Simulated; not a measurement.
# SrMg$_{2}$Sb$_{2}$ in the program, relaxation

Launch command:

```bash
dft run input.yaml --threads 2 --pin off --max-ram 2560MiB --backend cpu --events-out ev --progress --plain --runs-dir out
```

input.yaml:

```yaml
crystal:
  lattice:
    - [4.753597, 0.0, 0.0]
    - [-2.376799, 4.116736, 0.0]
    - [0.0, 0.0, 7.91929]
  atoms:
    - { symbol: Mg, position: [0.3333, 0.6667, 0.6286] }
    - { symbol: Mg, position: [0.6667, 0.3333, 0.3714] }
    - { symbol: Sb, position: [0.3333, 0.6667, 0.2571] }
    - { symbol: Sb, position: [0.6667, 0.3333, 0.7429] }
    - { symbol: Sr, position: [0.0, 0.0, 0.0] }
  symmetry: { tolerance: 0.0003 }
kpoints:
  mp_grid: { grid: [6, 6, 4], shift: [0, 0, 0] }
magnetization:
  spin_polarized: false
scf:
  occupations: { method: fermi_dirac }
  lower_state_search: "off"
hamiltonian:
  pseudopotentials: { kind: paw }
  xc: pbe
basis:
  ecutwfc: 420
  fft_grid_basis: typed
relax:
  max_steps: 40
  cell: { p_target: 0.0 }
  f_tol: 0.03
output:
  forces: true
  stress: true
  eigenvalues: true
  bader: true
  populations: true
  elf: true
  write_potential: true
  volumetric_format: npy
  dos:
    e_range: [-12, 8]
    de: 0.05
    projected: { site_lists: { Mg: [Mg], Sb: [Sb], Sr: [Sr] } }
  write_density: true
checkpoint:
  read: saved_state
```

Origin of the cell: a database entry, scaled a little.

The smearing width isn't typed, so it takes its default of 0.1 eV.

The saved state is a converged single point of the same cell.

Steps («new basis» is an SCF on plane waves selected anew at the same cell):

| step | ΔF (meV/atom) | max force component (eV/Å) | P (GPa) | volume (Å³) | SCF iterations | step was |
| --- | --- | --- | --- | --- | --- | --- |
| 1 | 0.0 | 0.039 | -0.27 | 154.97 | 5 | accepted |
| 2 | -0.4 | 0.001 | 0.03 | 153.69 | 5 | accepted |
| 3 | -0.4 | 0.001 | 0.00 | 153.80 | 5 | accepted |
| 4 | -0.4 | 0.001 | 0.00 | 153.80 | 5 | new basis |

Step 1, with forces in eV/Å:

```xyz
5
Lattice="4.754 0.000 0.000 -2.377 4.117 0.000 0.000 0.000 7.919" Properties=species:S:1:pos:R:3:forces:R:3 pbc="T T T" step=1
Mg    0.000    2.744    4.978    0.000    0.000   -0.039
Mg    2.377    1.372    2.941    0.000    0.000    0.039
Sb    0.000    2.744    2.036    0.000    0.000   -0.002
Sb    2.377    1.372    5.883    0.000    0.000    0.002
Sr    0.000    0.000    0.000    0.000    0.000    0.000
```

Step 4, with forces in eV/Å:

```xyz
5
Lattice="4.749 0.000 0.000 -2.374 4.113 0.000 0.000 0.000 7.875" Properties=species:S:1:pos:R:3:forces:R:3 pbc="T T T" step=4
Mg    0.000    2.742    4.942    0.000    0.000    0.001
Mg    2.374    1.371    2.933    0.000    0.000   -0.001
Sb    0.000    2.742    2.018    0.000    0.000    0.000
Sb    2.374    1.371    5.856    0.000    0.000    0.000
Sr    0.000    0.000    0.000    0.000    0.000    0.000
```

```yaml
Free_energy_lowered_by: 0.4 meV/atom
Volume_change: -0.76 %
Final_pressure: 0.00 GPa
Relaxation_steps_listed: 4
Formation_energy_elements_under_the_same_functional_gases_as_molecules_uncorrected: -0.766 eV/atom
```

Caveats: no spin-orbit coupling, though heavy elements are present; the relaxation held the start's symmetry, so the end may be a saddle point.

Time: 59 s on 2 threads of Arm Neoverse N1, with other jobs on the host, peak memory 0.52 GiB, from a saved density.
